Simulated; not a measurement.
# How the gradients follow the element M in KCaF3 and its analogues

Method: Kohn–Sham DFT, PBE, plane waves and PAW, scalar-relativistic, 420 eV cutoff. The cells come from the Materials Project (computed, not necessarily observed phases), with the atoms as given. Calculated pressures reach 2 GPa in size in them. Spin–orbit coupling is left out. All compounds take space group Pnma with the same Wyckoff sites and nearly the same cell shape, and differ in the element M (F, Cl, Br). Sites are named by their Wyckoff letter. V_zz in 10²¹ V/m².

| M | compound | source | cell edges (Å) | first shell of K on c | K on c: V_zz (η) | M on d: V_zz (η) | M on c: V_zz (η) |
| --- | --- | --- | --- | --- | --- | --- | --- |
| F | KCaF3 | MP | 6.221, 8.716, 6.128 | 8 F at 2.65–3.06 Å | ? | ? | ? |
| Cl | KCaCl3 | MP | 7.592, 10.458, 7.209 | 8 Cl at 3.13–3.68 Å | -0.71 (0.39) | 4.04 (0.11) | 4.12 (0.39) |
| Br | KCaBr3 | MP | 8.059, 10.975, 7.590 | 8 Br at 3.29–3.86 Å | -0.63 (0.51) | 9.58 (0.11) | 9.35 (0.46) |

Problem. Estimate the values withheld for KCaF3.

Solution. K on c: -1.17 (0.35); F on d: 1.11 (0.46); F on c: 1.16 (0.09).

Time and hardware: 3 timed runs behind this (inputs of 20 atoms) took 47 s to 2.5 min of wall time each, on one thread of Arm Neoverse V1 or Arm Neoverse V2. Launch command: `dft run input.yaml --threads 1 --pin off --max-ram 2560MiB --backend cpu --events-out ev --progress --plain --runs-dir out`. The hosts were shared with other jobs. The program was a development build.
